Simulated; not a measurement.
# TiSe2 (P-3m1): a series of runs

The runs below take TiSe2 through band structure, with PBEsol, LDA.

The COD entry that gives the cell may itself be a prediction, so a difference from it is no test against experiment.

Everything below comes from runs of the program. Logs are shortened: lines on timing, memory, paths and dates and some standing lists are left out, and cuts for length are marked.

### Step 1. The crystal as given

Symmetry: P-3m1, No. 164, trigonal system. The conventional cell has a = 3.536 Å, b = 3.536 Å, c = 6.004 Å, α = 90.00°, β = 90.00°, γ = 120.00°. Se (site symmetry 3m) has 3 Ti at 2.55 Å as nearest neighbours. Ti (site symmetry -3m) has 6 Se at 2.55 Å as nearest neighbours.

### Step 2. Band structure, PBEsol

Input file input.yaml:

```yaml
crystal:
  lattice:
    - [3.536, 0.0, 0.0]
    - [-1.768, 3.0622658278, 0.0]
    - [0.0, 0.0, 6.004]
  atoms:
    - { symbol: Se, position: [0.6666666667, 0.3333333333, 0.7448] }
    - { symbol: Se, position: [0.3333333333, 0.6666666667, 0.2552] }
    - { symbol: Ti, position: [0.0, 0.0, 0.0] }
kpoints:
  mp_grid: { grid: [9, 9, 5] }
  band_path:
    path:
      - [0.0, 0.0, 0.0]
      - [0.5, 0.0, 0.0]
      - [0.3333333333, 0.3333333333, 0.0]
      - [0.0, 0.0, 0.0]
      - [0.0, 0.0, 0.5]
      - [0.5, 0.0, 0.5]
      - [0.3333333333, 0.3333333333, 0.5]
      - [0.0, 0.0, 0.5]
    npoints: 6
scf:
  occupations: { method: fermi_dirac, width: 0.05 }
hamiltonian:
  xc: pbesol
  pseudopotentials: { kind: all_electron, lapw: { basis_error: 0.002 } }
output:
  forces: true
  stress: true
  eigenvalues: true
```

Potentials or basis: all-electron LAPW, scalar-relativistic.

Run with:

```bash
$ dft run input.yaml --threads 2 --pin off --max-ram 8192MiB --backend cpu --events-out ev --progress --plain --runs-dir out
```

The program printed:

```text
Warning: RAYON_NUM_THREADS=2 ignored (pool sized by the plan → 2); use --threads N
LAPW: plane waves up to 8.067 Å⁻¹, error target 2.0e-3 eV per atom; small_component_spin mean_spin; Ti in spheres of 1.285 Å, 12 of its electrons in bands, Dirac shells []; Se in spheres of 1.267 Å, 24 of its electrons in bands, Dirac shells [] (how accurate: hamiltonian.pseudopotentials.lapw.basis_error, Limitations)
Engine: dft, aarch64-unknown-linux-gnu
Pseudopotentials: kind: all_electron
Pseudopotential: Se, LAPW, valence charge 24, lapw/all_electron/scalar/gaussian/Se, Koelling and Harmon's equation, gaussian nucleus
Pseudopotential: Ti, LAPW, valence charge 12, lapw/all_electron/scalar/gaussian/Ti, Koelling and Harmon's equation, gaussian nucleus
Functional definition: PBEsol
  exchange = pbesol_x
  correlation = pbesol_c
Crystal: 3 atoms, lattice volume = 65.012 Å³
Basis set: ecut = 247.9315295171966 eV, 573 PW (Γ), exchange–correlation at level 2
Bands: 36, of which v1, the nominal top of the filled ones, is band 30 counted from 1 (29 counted from 0)
Symmetry: 12 space group operations
Space group: P-3m1 (ITA 164), of the structure as read, at distance tolerance 4.0e-5 Å
k-points: 50 of 405
Non-local potential: Se, projectors of the file, none
Non-local potential: Ti, projectors of the file, none
Initial density: superposition of atomic densities (chi_scale 0.1, normalization cell, long waves kept (reshape's long-wave potential 0.10 eV rms))
Initial wavefunctions: plane waves of lowest kinetic energy (no species holds an atomic orbital)
Functional: x = pbesol(κ = 0.804, μ = 0.12345679012345678), c = pbesol(β = 0.046)
iter 1 solved again at ethr=1.51e-3 eV; its pass at ethr=1.00e-1 eV (dr2=9.08e-1 eV) is discarded
SCF iter   1: F=—  HF=-155373.040036 eV  |F-HF|=—  |Δ(HF+E_count)|=         —  Δρ=3.21e-2  dr2=9.09e-1  ethr=1.51e-3  ⟨swp⟩=2.0  Hψ=11724  notcnv=0
preconditioner: auto → LDOS  [metal: Δε(μ)=0.064 eV  Ē_g=8.325 eV  σ=0.050 eV  W_gap=0.31  n_scr=22 (ndim 8)  ℏωp=18.4 eV  f_vac=0.043  D(μ)=0.59/eV (n_scr^D=2)  β→1.0]
SCF iter   2: F=—  HF=-155373.197355 eV  |F-HF|=—  |Δ(HF+E_count)|=   1.57e-1  Δρ=3.25e-2  dr2=1.03e0  ethr=1.51e-3  ⟨swp⟩=3.0  Hψ=6334  notcnv=0
iter 3 solved again at ethr=1.19e-4 eV; its pass at ethr=1.51e-3 eV (dr2=7.16e-2 eV) is discarded
SCF iter   3: F=—  HF=-155372.624835 eV  |F-HF|=—  |Δ(HF+E_count)|=   5.73e-1  Δρ=6.51e-3  dr2=7.15e-2  ethr=1.19e-4  ⟨swp⟩=2.0  Hψ=9570  notcnv=0
SCF iter   4: F=—  HF=-155372.615792 eV  |F-HF|=—  |Δ(HF+E_count)|=         —  Δρ=1.97e-3  dr2=6.56e-3  ethr=1.19e-4  ⟨swp⟩=2.0  Hψ=5690  notcnv=0
the basis was enlarged: its passes take 121.6 KiB over the memory plan, 2 of 2 planned eigensolver slots
SCF iter   5: F=—  HF=-155372.613426 eV  |F-HF|=—  |Δ(HF+E_count)|=   2.37e-3  Δρ=2.70e-4  dr2=3.30e-5  ethr=1.09e-5  ⟨swp⟩=2.5  Hψ=5532  notcnv=0
SCF iter   6: F=—  HF=-155372.613443 eV  |F-HF|=—  |Δ(HF+E_count)|=   1.70e-5  Δρ=3.47e-5  dr2=2.57e-7  ethr=5.50e-8  ⟨swp⟩=3.0  Hψ=5648  notcnv=0
SCF iter   7: F=—  HF=-155372.613443 eV  |F-HF|=—  |Δ(HF+E_count)|=   5.07e-7  Δρ=5.46e-6  dr2=1.07e-8  ethr=4.29e-10  ⟨swp⟩=3.0  Hψ=5739  notcnv=0
SCF iter   8: F=-155372.613443 eV  HF=-155372.613443 eV  |F-HF|=2.91e-10  |Δ(HF+E_count)|=   5.06e-8  Δρ=1.99e-6  dr2=1.28e-9  ethr=1.79e-11  ⟨swp⟩=3.0  Hψ=5650  notcnv=0
SCF 1 converged in 8 iterations: F = -155372.613443 eV  dr2 = 1.28e-9
NSCF: frozen V_eff on 43 k-points
SCF converged after 8 iterations
Free energy (F): -155372.613443 eV
Harris-Foulkes:  -155372.613443 eV  (|F-HF|=2.91e-10)
Internal energy: -155372.607080 eV  (E = F + TS)
E sigma→0 (E₀):  -155372.610262 eV
Entropy (-TS):   -0.006363 eV (-2.121 meV/atom)
Fermi energy:    10.070322 eV
--- Per-component energies (eV) ---
  E_band       = -3333.071311
  E_kinetic    = 158709.666668
  E_xc         = -5821.831984
  E_electrostatic = -308260.441764  (all electrons and nuclei)
  E_smearing   = -0.006363  (= −TS)
  E_closure    = 0.000000  (closes the sum)
  E_atoms      = -155354.288798  (free atoms, spherical and without spin; not in F)
  Σ components = -155372.613443   (vs F -155372.613443, Δ=0.00e0)
  Basis errors (estimates in eV, not in F): energy 7.6e-4 per atom: plane waves 6.9e-4 (4.0e-4 summed), levels above the bands 3.3e-52, relativity 7.4e-8, radial functions 6.8e-5, core shells 7.6e-7; eigenvalues (radial functions only) 2.0e-6; not estimated: angular momenta, meshes, grids; target (lapw.basis_error) 2.0e-3; muffin-tin radii Ti 1.285 Å, Se 1.267 Å
--- Forces (eV/Å), atoms counted from 1 ---
  atom   1  Se     0.00000000    -0.00000000     0.09642293
  atom   2  Se    -0.00000000     0.00000000    -0.09642293
  atom   3  Ti     0.00000000    -0.00000000     0.00000000
  max |Σ_I F_I| component: 5.26e-31 eV/Å
--- Stress (GPa, compression-positive) ---
       -2.785780       0.000000      -0.000000
        0.000000      -2.785780      -0.000000
       -0.000000      -0.000000      -1.392231
  P = ⅓ Tr σ = -2.3213 GPa (-23.213 kbar)
--- Band table (eV; the first three rows and the last of 50) ---
  k-point 0: bands = ["-197.1351", "-197.1351", "-136.8031", "-136.8031", "-136.8031", "-136.8031", "-136.7940", "-136.7940", "-47.2485", "-37.2426", "-37.2426", "-37.2425", "-37.2425", "-37.2346", "-37.2346", "-37.2340", "-37.2340", "-37.2300", "-37.2295", "-23.5858", "-23.5718", "-23.5718", "-3.8837", "-2.4432", "4.7017", "7.7839", "7.7839", "10.2859", "10.5401", "10.5401", "10.5781", "10.5781", "10.7144", "13.4309", "13.4309", "15.6402"]
  k-point 1: bands = ["-197.1351", "-197.1351", "-136.8031", "-136.8031", "-136.8031", "-136.8031", "-136.7940", "-136.7940", "-47.2485", "-37.2428", "-37.2428", "-37.2423", "-37.2423", "-37.2345", "-37.2345", "-37.2340", "-37.2340", "-37.2300", "-37.2296", "-23.5858", "-23.5718", "-23.5718", "-3.7887", "-2.6032", "5.0760", "7.8027", "7.8027", "9.2601", "10.4931", "10.4931", "10.5406", "10.5406", "11.1181", "13.5460", "13.5460", "15.7727"]
  k-point 2: bands = ["-197.1351", "-197.1351", "-136.8031", "-136.8031", "-136.8031", "-136.8031", "-136.7940", "-136.7940", "-47.2485", "-37.2429", "-37.2429", "-37.2422", "-37.2422", "-37.2345", "-37.2345", "-37.2341", "-37.2341", "-37.2299", "-37.2297", "-23.5859", "-23.5718", "-23.5718", "-3.5543", "-2.9370", "5.9971", "7.8342", "7.8342", "7.8534", "10.3761", "10.3761", "10.5274", "10.5274", "11.2815", "13.7297", "13.7297", "16.0546"]
  k-point 49: bands = ["-197.1351", "-197.1351", "-136.8031", "-136.8031", "-136.8031", "-136.8031", "-136.7940", "-136.7940", "-47.2405", "-37.2423", "-37.2418", "-37.2418", "-37.2409", "-37.2345", "-37.2345", "-37.2343", "-37.2340", "-37.2287", "-37.2287", "-23.6347", "-23.6347", "-23.5626", "-2.1121", "-2.1121", "5.8100", "5.8100", "6.1847", "7.0474", "7.9778", "7.9778", "11.1824", "11.3681", "11.3681", "13.4316", "13.4316", "17.1920"]
```

Wall time 17 s (2 threads of Arm Neoverse V1, shared host); peak memory 0.38 GiB.

Results:

```
Free energy             : -155372.6134 eV
Pressure                : -2.3 GPa
Largest force           : 0.096 eV/Å
Band gap along the path : none (metal or under the smearing width)
```

Forces on the atoms (eV/Å):
```
Se   0.000  0.000  0.096
Se   0.000  0.000 -0.096
Ti   0.000  0.000  0.000
```

Levels at the corners of the path, in eV from the Fermi level:
```csv
point,band 27,band 28,band 29,band 30,band 31,band 32,band 33,band 34
Γ,-2.29,0.22,0.47,0.47,0.51,0.51,0.64,3.36
M,-2.75,-2.70,-2.26,-1.37,0.10,1.37,1.75,3.23
K,-3.96,-2.56,-2.56,-2.37,1.10,1.65,1.65,2.61
Γ,-2.29,0.22,0.47,0.47,0.51,0.51,0.64,3.36
A,-2.23,-2.23,0.29,0.29,0.46,0.46,1.23,3.69
L,-2.69,-2.47,-1.19,-0.96,-0.17,1.37,1.72,3.14
H,-3.80,-3.13,-2.05,-2.05,1.11,1.27,1.27,3.45
A,-2.23,-2.23,0.29,0.29,0.46,0.46,1.23,3.69
```

Caveat: this functional lacks dispersion, which binds the layers, so the pressure and a relaxed spacing across them are unreliable.

### Step 3. Band structure, LDA

Changes to input.yaml since step 2:

```diff
@@ -25,3 +25,3 @@
 hamiltonian:
-  xc: pbesol
+  xc: lda
   pseudopotentials: { kind: all_electron, lapw: { basis_error: 0.002 } }
```

Potentials or basis: all-electron LAPW, scalar-relativistic.

Run with:

```bash
$ dft run input.yaml --threads 2 --pin off --max-ram 8192MiB --backend cpu --events-out ev --progress --plain --runs-dir out
```

Wall time 17 s (2 threads of Arm Neoverse V1, shared host); peak memory 0.39 GiB.

It converged, with:

* Free energy: -155267.4119 eV
* Pressure: -4.8 GPa
* Largest force: 0.280 eV/Å
* Band gap along the path: none (metal or under the smearing width)

Forces in eV/Å, atoms in the order of the input:
```
Se   0.000  0.000  0.280
Se   0.000  0.000 -0.280
Ti   0.000  0.000  0.000
```

Stress tensor (GPa, compression positive):
```
-5.13  0.00  0.00
 0.00 -5.13  0.00
 0.00  0.00 -4.03
```

Levels at the corners of the path, in eV from the Fermi level:
| point | band 28 | band 29 | band 30 | band 31 | band 32 | band 33 |
| --- | --- | --- | --- | --- | --- | --- |
| Γ | 0.24 | 0.46 | 0.46 | 0.53 | 0.53 | 0.63 |
| M | -2.66 | -2.23 | -1.33 | 0.09 | 1.35 | 1.72 |
| K | -2.53 | -2.53 | -2.32 | 1.08 | 1.63 | 1.63 |
| Γ | 0.24 | 0.46 | 0.46 | 0.53 | 0.53 | 0.63 |
| A | -2.21 | 0.31 | 0.31 | 0.44 | 0.44 | 1.21 |
| L | -2.44 | -1.14 | -0.92 | -0.17 | 1.34 | 1.70 |
| H | -3.09 | -2.02 | -2.02 | 1.09 | 1.25 | 1.25 |
| A | -2.21 | 0.31 | 0.31 | 0.44 | 0.44 | 1.21 |
